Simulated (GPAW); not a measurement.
Set up this calculation in GPAW 26.7.0, as an ASE script.

```
Task                : density of states
Functional          : LDA
Potentials or basis : the program's PAW data sets (release 1.2.1) made for this functional
Cutoff              : 600 eV
Basis               : pw
k mesh              : 7 × 7 × 7
Occupations         : gaussian, width 0.05 eV
Spin                : no spin polarisation
Maxiter             : 150
k mesh for the DOS  : 10 × 10 × 10
Dos width           : 0 eV
```

The system is SnSb.

```
Sb Sn
1.0
     4.09699    0.00000    0.00000
     0.00000    4.09699    0.00000
     0.00000    0.00000    4.09699
Sb Sn
1 1
Direct
  0.00000 0.00000 0.00000
  0.50000 0.50000 0.50000
```

Measurements of this composition are mostly on another form, of space group No. 166.

The cell isn't the ideal one: volume scaled by 1.25.

One way to write it, as run:

run.py

```python
import numpy as np
from ase import Atoms
from ase.dft.bandgap import bandgap
from ase.io import write
from ase.units import GPa
from gpaw import GPAW, PW

atoms = Atoms(['Sb', 'Sn'],
              cell=[[4.096989346, 0.0, 0.0],
                    [0.0, 4.096989346, 0.0],
                    [0.0, 0.0, 4.096989346]],
              scaled_positions=[[0.0, 0.0, 0.0],
                                [0.5, 0.5, 0.5]],
              pbc=True)

calc = GPAW(mode=PW(600),
            xc='LDA',
            kpts={'size': (7, 7, 7), 'gamma': True},
            occupations={'name': 'methfessel-paxton', 'order': 0, 'width': 0.05},
            nbands=25,
            convergence={'density': 1e-05, 'energy': 1e-05},
            maxiter=150,
            txt='gpaw.txt')
atoms.calc = calc
energy = atoms.get_potential_energy()
forces = atoms.get_forces()
stress = atoms.get_stress()
calc.write('gs.gpw')
write('result.traj', atoms)
print(f'Energy: {energy:.6f} eV')
print('Forces (eV/A):')
print(forces.round(4))
print('Stress (GPa):', (stress / GPa).round(3))
print('Fermi level:', round(calc.get_fermi_level(), 4), 'eV')
print(f'Gap: {bandgap(calc)[0]:.4f} eV, direct: {bandgap(calc, direct=True)[0]:.4f} eV')

dense = calc.fixed_density(kpts={'size': (10, 10, 10), 'gamma': True}, update_fermi_level=True,
                           nbands=40, convergence={'bands': 'CBM+6.0', 'eigenstates': 1e-6}, txt='dos.txt')
ef = dense.get_fermi_level()
dos = dense.dos(shift_fermi_level=False)
energies = np.linspace(ef - 14, ef + 6, 401)
spins = [None]
columns = [energies] + [dos.raw_dos(energies, spin=s, width=0.0) for s in spins]
for symbol, l in [('Sb', 0), ('Sb', 1), ('Sb', 2), ('Sn', 0), ('Sn', 1), ('Sn', 2)]:
    for s in spins:
        columns.append(sum(dos.raw_pdos(energies, a=a.index, l=l, spin=s, width=0.0)
                           for a in atoms if a.symbol == symbol))
np.savetxt('dos.dat', np.array(columns).T, fmt='%.4f')
print('Fermi level on the dense mesh:', round(ef, 4), 'eV')
```

Potentials or basis: the program's PAW data sets (release 1.2.1) made for this functional, pw.

Command:

```bash
$ OMP_NUM_THREADS=1 python run.py
```

Results of the run:

| Item | Value |
| --- | --- |
| Pressure | -9.3 GPa |
| Band gap on the k mesh | none (metal or under the smearing width) |
| Density of states at the Fermi level | 1.70 states/eV per cell |

Run time: 56 s on 1 thread of Intel(R) Xeon(R) 6975P-C (Granite Rapids), with other jobs on the host, peak memory 0.31 GiB.
